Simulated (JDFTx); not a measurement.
# PtS (P4_2/mmc) in JDFTx: reference runs

Reference runs on PtS: the cell as given and a disturbed copy.

Program: JDFTx 1.7.0 (patched build). These are calculated values, not measurements. Logs are shortened: lines on timing, memory, paths and dates and some standing lists are left out, and cuts for length are marked. The log counts tension as positive stress, the text compression.

### 1 The structure

The structure is tetragonal, space group P4_2/mmc (No. 131). The conventional cell has a = 3.494 Å, b = 3.494 Å, c = 6.116 Å, α = 90.00°, β = 90.00°, γ = 90.00°. Pt (site symmetry mmm) is surrounded by 4 S at 2.32 Å. Around S (site symmetry -4m2) lie 4 Pt at 2.32 Å.

The cell comes from a database or a generator and needn't be the stable form of this composition.

### 2 Single point, PBEsol

PtS.in

```
lattice \
    6.6035756227     0.0000000000     0.0000000000 \
    0.0000000000     6.6035756227     0.0000000000 \
    0.0000000000     0.0000000000    11.5581203498
coords-type Lattice
ion Pt     0.0000000000     0.5000000000     0.0000000000 1
ion Pt     0.5000000000     0.0000000000     0.5000000000 1
ion S      0.0000000000     0.0000000000     0.2500000000 1
ion S      0.0000000000     0.0000000000     0.7500000000 1

ion-species pseudo/Pt.upf
ion-species pseudo/S.upf
elec-cutoff 42 336
elec-ex-corr gga-PBEsol
kpoint-folding 8 8 5
elec-smearing Fermi 0.0018374661
elec-n-bands 32
electronic-SCF nIterations 100 energyDiffThreshold 1e-09
electronic-minimize nIterations 30 energyDiffThreshold 1e-7
converge-empty-states yes
forces-output-coords Cartesian

dump-name run.$VAR
dump End Ecomponents EigStats BandEigs Kpoints Forces Stress ElecDensity Dtot KEdensity
```

Potentials or basis: PseudoDojo-SR-PBEsol-0.4.1-standard with smoothed tails.

Launch:

```console
$ jdftx -c 1 -i PtS.in -o PtS.out
```

Standard output:

```text
*************** JDFTx 1.7.0 (patched build) ***************

Input parsed successfully to the following command list (including defaults):
[... the input with its defaults ...]

---------- Setting up symmetries ----------

Found 16 point-group symmetries of the bravais lattice
Found 16 space-group symmetries with basis
Applied RMS atom displacement 0 bohrs to make symmetries exact.

---------- Initializing the Grid ----------
R =
[      6.60358            0            0  ]
[            0      6.60358            0  ]
[            0            0      11.5581  ]
unit cell volume = 504.017
G =
[   0.951482          0          0  ]
[          0   0.951482          0  ]
[          0          0   0.543617  ]
Minimum fftbox size, Smin = [  56  56  96  ]
Chosen fftbox size, S = [  56  56  96  ]

---------- Initializing tighter grid for wavefunction operations ----------
R =
[      6.60358            0            0  ]
[            0      6.60358            0  ]
[            0            0      11.5581  ]
unit cell volume = 504.017
G =
[   0.951482          0          0  ]
[          0   0.951482          0  ]
[          0          0   0.543617  ]
Minimum fftbox size, Smin = [  40  40  68  ]
Chosen fftbox size, S = [  40  40  70  ]

---------- Exchange Correlation functional ----------
Initalized PBEsol GGA exchange.
Initalized PBEsol GGA correlation.

---------- Setting up pseudopotentials ----------
Width of ionic core gaussian charges (only for fluid interactions / plotting) set to 0

Reading pseudopotential file 'pseudo/Pt.upf':
  'Pt' pseudopotential, 'PBESOL' functional
  Generated using ONCVPSP code by D. R. Hamann
  18 valence electrons, 4 orbitals, 8 projectors, 1001 radial grid points, with lMax = 3
    5S    l: 0   occupation:  2.0   eigenvalue: -3.744084
    5P    l: 1   occupation:  6.0   eigenvalue: -2.059473
    5D    l: 2   occupation:  9.0   eigenvalue: -0.226650
    6S    l: 0   occupation:  1.0   eigenvalue: -0.209389
  Core radius for overlap checks: 1.88 bohrs.

Reading pseudopotential file 'pseudo/S.upf':
  'S' pseudopotential, 'PBESOL' functional
  Generated using ONCVPSP code by D. R. Hamann
  6 valence electrons, 2 orbitals, 6 projectors, 1001 radial grid points, with lMax = 2
    3S    l: 0   occupation:  2.0   eigenvalue: -0.631879
    3P    l: 1   occupation:  4.0   eigenvalue: -0.256451
  Core radius for overlap checks: 1.58 bohrs.

Initialized 2 species with 4 total atoms.

Folded 1 k-points by 8x8x5 to 320 k-points.

---------- Setting up k-points, bands, fillings ----------
Reduced to 45 k-points under symmetry.
Computing the number of bands and number of electrons
Calculating initial fillings.
nElectrons:  48.000000   nBands: 32   nStates: 45

----- Setting up reduced wavefunction bases (one per k-point) -----
average nbasis = 6552.166 , ideal nbasis = 6552.597

---------- Setting up ewald sum ----------
Optimum gaussian width for ewald sums = 2.519892 bohr.
Real space sum over 1089 unit cells with max indices [  5  5  4  ]
Reciprocal space sum over 2057 terms with max indices [  5  5  8  ]

---------- Allocating electronic variables ----------
Initializing wave functions:  linear combination of atomic orbitals
Note: number of bands (32) exceeds available atomic orbitals (28)
Pt pseudo-atom occupations:   s ( 2 0 )  p ( 6 )  d ( 10 )
S pseudo-atom occupations:   s ( 2 )  p ( 4 )
	FillingsUpdate:  mu: +0.464189718  nElectrons: 48.000000
LCAOMinimize: Iter:   0  F: -262.4681107017952399  |grad|_K:  6.045e-03  alpha:  1.000e+00
	FillingsUpdate:  mu: +0.479888934  nElectrons: 48.000000
LCAOMinimize: Iter:   1  F: -262.8472922533152882  |grad|_K:  4.238e-04  alpha:  4.382e-01  linmin:  1.900e-01  cgtest: -4.255e-01
	FillingsUpdate:  mu: +0.481054196  nElectrons: 48.000000
[... 7 lines of inner loops ...]
LCAOMinimize: Iter:   5  F: -262.8499713868491199  |grad|_K:  1.564e-07  alpha:  8.458e-01  linmin:  8.932e-04  cgtest: -2.621e-03
	FillingsUpdate:  mu: +0.476841351  nElectrons: 48.000000
LCAOMinimize: Iter:   6  F: -262.8499713870977530  |grad|_K:  1.701e-08  alpha:  4.410e-01  linmin:  1.432e-03  cgtest:  7.623e-04
LCAOMinimize: Converged (|Delta F|<1.000000e-06 for 2 iters).

-------- Electronic minimization -----------
Will mix electronic density at each iteration.
	FillingsUpdate:  mu: +0.476841351  nElectrons: 48.000000
	FillingsUpdate:  mu: +0.471252991  nElectrons: 48.000000
SCF: Cycle:  0   F: -263.054286333542450   dF: -2.043e-01   |Residual|: 1.510e-01   |deigs|: 9.318e-02
	FillingsUpdate:  mu: +0.458443723  nElectrons: 48.000000
SCF: Cycle:  1   F: -263.067929337649218   dF: -1.364e-02   |Residual|: 7.421e-02   |deigs|: 1.463e-02
	FillingsUpdate:  mu: +0.456813581  nElectrons: 48.000000
SCF: Cycle:  2   F: -263.069711427873074   dF: -1.782e-03   |Residual|: 1.562e-02   |deigs|: 3.190e-03
	FillingsUpdate:  mu: +0.456834280  nElectrons: 48.000000
SCF: Cycle:  3   F: -263.069845471836231   dF: -1.340e-04   |Residual|: 6.144e-03   |deigs|: 9.312e-04
	FillingsUpdate:  mu: +0.457236458  nElectrons: 48.000000
SCF: Cycle:  4   F: -263.069867938724371   dF: -2.247e-05   |Residual|: 1.135e-03   |deigs|: 6.855e-04
	FillingsUpdate:  mu: +0.457172216  nElectrons: 48.000000
SCF: Cycle:  5   F: -263.069870453639965   dF: -2.515e-06   |Residual|: 5.178e-04   |deigs|: 2.221e-04
	FillingsUpdate:  mu: +0.457233718  nElectrons: 48.000000
SCF: Cycle:  6   F: -263.069871597462225   dF: -1.144e-06   |Residual|: 1.110e-04   |deigs|: 2.015e-04
	FillingsUpdate:  mu: +0.457233329  nElectrons: 48.000000
SCF: Cycle:  7   F: -263.069872017518492   dF: -4.201e-07   |Residual|: 5.226e-05   |deigs|: 1.464e-04
	FillingsUpdate:  mu: +0.457231640  nElectrons: 48.000000
SCF: Cycle:  8   F: -263.069872226941129   dF: -2.094e-07   |Residual|: 2.208e-05   |deigs|: 1.331e-04
	FillingsUpdate:  mu: +0.457228452  nElectrons: 48.000000
SCF: Cycle:  9   F: -263.069872306145726   dF: -7.920e-08   |Residual|: 1.985e-05   |deigs|: 1.095e-04
	FillingsUpdate:  mu: +0.457226083  nElectrons: 48.000000
SCF: Cycle: 10   F: -263.069872351487277   dF: -4.534e-08   |Residual|: 9.732e-06   |deigs|: 1.536e-04
	FillingsUpdate:  mu: +0.457227088  nElectrons: 48.000000
SCF: Cycle: 11   F: -263.069872366599384   dF: -1.511e-08   |Residual|: 7.632e-06   |deigs|: 1.106e-04
	FillingsUpdate:  mu: +0.457225637  nElectrons: 48.000000
SCF: Cycle: 12   F: -263.069872376236333   dF: -9.637e-09   |Residual|: 2.197e-06   |deigs|: 1.599e-04
	FillingsUpdate:  mu: +0.457225555  nElectrons: 48.000000
SCF: Cycle: 13   F: -263.069872378932018   dF: -2.696e-09   |Residual|: 2.673e-06   |deigs|: 1.536e-04
	FillingsUpdate:  mu: +0.457225463  nElectrons: 48.000000
SCF: Cycle: 14   F: -263.069872380600714   dF: -1.669e-09   |Residual|: 3.923e-06   |deigs|: 1.615e-04
	FillingsUpdate:  mu: +0.457225477  nElectrons: 48.000000
SCF: Cycle: 15   F: -263.069872381079620   dF: -4.789e-10   |Residual|: 4.783e-06   |deigs|: 1.208e-04
	FillingsUpdate:  mu: +0.457225338  nElectrons: 48.000000
SCF: Cycle: 16   F: -263.069872381406128   dF: -3.265e-10   |Residual|: 4.771e-06   |deigs|: 2.332e-04
SCF: Converged (|Delta E|<1.000000e-09 for 2 iters).

Setting wave functions to eigenvectors of Hamiltonian
Converging empty states (this may take a while):
EmptyStates: None of the convergence criteria satisfied.
|deigs|: 2.998e-04

# Stress tensor in Cartesian coordinates [Eh/a0^3]:
[  9.02471e-05            0            0  ]
[            0  9.02471e-05            0  ]
[            0            0  0.000140824  ]

# Ionic positions in lattice coordinates:
ion Pt   0.000000000000000   0.500000000000000   0.000000000000000 1
ion Pt   0.500000000000000   0.000000000000000   0.500000000000000 1
ion S   0.000000000000000   0.000000000000000   0.250000000000000 1
ion S   0.000000000000000   0.000000000000000   0.750000000000000 1

# Forces in Cartesian coordinates:
force Pt   0.000000000000000   0.000000000000000  -0.000000000000000 1
force Pt   0.000000000000000   0.000000000000000   0.000000000000000 1
force S   0.000000000000000  -0.000000000000000  -0.000000000000000 1
force S   0.000000000000000   0.000000000000000   0.000000000000000 1

# Energy components:
   Eewald =     -182.1868557728725193
       EH =       65.8651628385610053
     Eloc =     -214.4884020463073000
      Enl =       18.8306053141859309
      Exc =      -53.6059234720709696
 Exc_core =       20.1434508045613825
       KE =       82.3720968762401640
-------------------------------------
     Etot =     -263.0698654577022921
       TS =        0.0000069237038364
-------------------------------------
        F =     -263.0698723814061282

IonicMinimize: Iter:   0  F: -263.069872381406128  |grad|_K:  1.419e-42
IonicMinimize: Converged (|grad|_K<1.000000e-04).

#--- Lowdin population analysis ---
# oxidation-state Pt +0.269 +0.269
# oxidation-state S -0.099 -0.099

Dumping 'run.eigStats' ...
	eMin: -3.164630 at state 0 ( [ +0.000000 +0.000000 +0.000000 ] spin 0 )
	HOMO: +0.447637 at state 42 ( [ +0.500000 +0.500000 +0.000000 ] spin 0 )
	mu  : +0.457224
	LUMO: +0.462994 at state 42 ( [ +0.500000 +0.500000 +0.000000 ] spin 0 )
	eMax: +0.811623 at state 43 ( [ +0.500000 +0.500000 +0.200000 ] spin 0 )
	HOMO-LUMO gap: +0.015357
	Optical gap  : +0.015357 at state 42 ( [ +0.500000 +0.500000 +0.000000 ] spin 0 )
WARNING: the last solve of the electrons (or of bands or displaced states from it) ended unconverged.
Done!
```

Wall time 7 min (1 thread of Intel Xeon Platinum 8488C (Sapphire Rapids), shared host); peak memory 0.67 GiB.

What came out:

```
Free energy            : -7158.4959 eV
Pressure               : -3.2 GPa
Band gap on the k mesh : 0.42 eV, direct
```

Stress tensor (GPa, compression positive):
```
-2.66  0.00  0.00
 0.00 -2.66  0.00
 0.00  0.00 -4.14
```

Caveat: the empty levels aren't tightly converged; spin-orbit coupling is left out, which moves the levels of the heavy elements; an odd mesh through Γ misses points on the zone boundary, where band edges often lie.

[end of part 1 of 2]
